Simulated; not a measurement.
The system is Tc.

```xyz
4
Lattice="2.7394 0.0000 0.0000 -1.3697 2.3724 0.0000 0.0000 0.0000 8.7697" Properties=species:S:1:pos:R:3 pbc="T T T"
Tc    1.3697    0.7908    6.5773
Tc    0.0000    0.0000    4.3848
Tc    0.0000    1.5816    2.1924
Tc    0.0000    0.0000    0.0000
```

Base run:

```yaml
Program: an electronic-structure code
Functional: PBE
Potentials_or_basis: all-electron LAPW, scalar-relativistic
Cutoff: 243 eV (chosen from the basis error)
Basis_error_allowed: 0.002 eV/atom
k_mesh: 11 × 11 × 3
Occupations: fermi-dirac, width 0.05 eV
Spin: no spin polarisation
```

Its results: pressure 4.3 GPa.

Problem. The run is repeated on the same cell with these changes: functional from PBE to r2SCAN. What comes out?

Solution. Pressure -0.8 GPa.

Of two timed runs behind this (inputs of 4 atoms), the shorter took 64 s of wall time and the longer 72 s, on 2 threads of Intel Xeon at 2.5 GHz (Skylake/Cascade Lake). The hosts were shared with other jobs. The program was a development build.
